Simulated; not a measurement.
## AgO: single point with PBE

AgO:

```
CELL_PARAMETERS angstrom
2.92600 -1.73900 0.00000
2.92600 1.73900 0.00000
-1.65238 0.00000 5.24067
ATOMIC_POSITIONS crystal
Ag 0.49079 0.00156 0.49843
Ag 0.98550 0.51720 0.00523
O 0.08743 0.91602 0.76115
O 0.92247 0.08192 0.24514
```

The cell isn't the ideal one: atoms moved at random, drawn with an rms of 0.05 Å.

```json
{"Program": "unnamed code", "Task": "single point", "Functional": "PBE", "Potentials or basis": "built-in PAW", "Cutoff": "420 eV (not typed: the program's choice for these potentials)", "k mesh": "9 × 9 × 5", "Occupations": "fermi-dirac, width 0.05 eV", "Spin": "no spin polarisation"}
```

| Item | Value |
| --- | --- |
| Pressure | 5.3 GPa |
| Largest force | 1.351 eV/Å |
| Band gap on the k mesh | none (metal or under the smearing width) |

Forces on the atoms (eV/Å):
```
Ag   0.392 -0.452  0.672
Ag  -0.392 -0.591 -0.683
O   -0.184 -0.261 -0.293
O    0.185  1.304  0.303
```

Stress tensor (GPa, compression positive):
```
-0.98  0.31  7.21
 0.31  7.74  1.38
 7.21  1.38  9.12
```

Levels at points of the mesh, in eV from the Fermi level:
```csv
k point,band 21,band 22,band 23,band 24,band 25,band 26,band 27,band 28,band 29,band 30
"(0.00, 0.00, 0.00)",-2.81,-2.46,-1.80,-1.30,-0.29,1.01,1.72,5.12,8.21,12.64
```

It took 19 s on 2 threads of Intel(R) Xeon(R) Processor @ 2.70GHz (shared host), peak memory 0.58 GiB.

Caveat: the pressure holds a Pulay correction of +0.5 GPa for the finite cutoff.
